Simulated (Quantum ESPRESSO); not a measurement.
Crystal: WN2.

```
W N
1.0
     2.91641    0.00000    0.00000
    -1.45821    2.52569    0.00000
     0.00000    0.00000    3.90111
W N
1 2
Cartesian
  1.4582 0.8419 1.9506
  0.0000 0.0000 0.7090
  0.0000 0.0000 3.1921
```

The cell comes from a database or a generator and needn't be the stable form of this composition.

```yaml
Program: Quantum ESPRESSO 7.5
Task: single point
Functional: PBE
Potentials_or_basis: SSSP 1.3 efficiency PBE
Cutoff: 816 eV
Density_cutoff: 6531 eV
k_mesh: 10 × 10 × 7
Occupations: fermi-dirac, width 0.05 eV
Spin: no spin polarisation
```

On this cell: pressure 3.6 GPa; largest force 0.158 eV/Å; band gap on the k mesh 1.58 eV, direct.

The same run follows on a disturbed copy (atoms moved at random, drawn with an rms of 0.05 Å):

```
W N
1.0
     2.91641    0.00000    0.00000
    -1.45821    2.52569    0.00000
     0.00000    0.00000    3.90111
W N
1 2
Direct
  0.64538 0.33348 0.49863
  0.99869 0.99483 0.18541
  0.00708 0.01748 0.82369
```

What changes?

The energy moves by +28.1 meV/atom; pressure 4.4 GPa; largest force 2.067 eV/Å; band gap on the k mesh 1.19 eV, indirect (least direct gap 1.36 eV).

Forces on the atoms (eV/Å):
```
W    1.699  0.386  1.112
N   -0.924  0.352 -0.634
N   -0.774 -0.739 -0.478
```

Stress tensor (GPa, compression positive):
```
 4.17  1.85  0.41
 1.85  3.65 -2.82
 0.41 -2.82  5.51
```

Caveats: spin-orbit coupling is left out, which moves the levels of the heavy elements; an odd mesh through Γ misses points on the zone boundary, where band edges often lie.

Of two timed runs behind this (PBE single point; inputs of 3 atoms), the shorter took 36 s of wall time and the longer 3 min, on one thread of Arm Neoverse V1. Launch command of the longer: `OMP_NUM_THREADS=1 pw.x -in pw.in > pw.out`. The hosts were shared with other jobs.
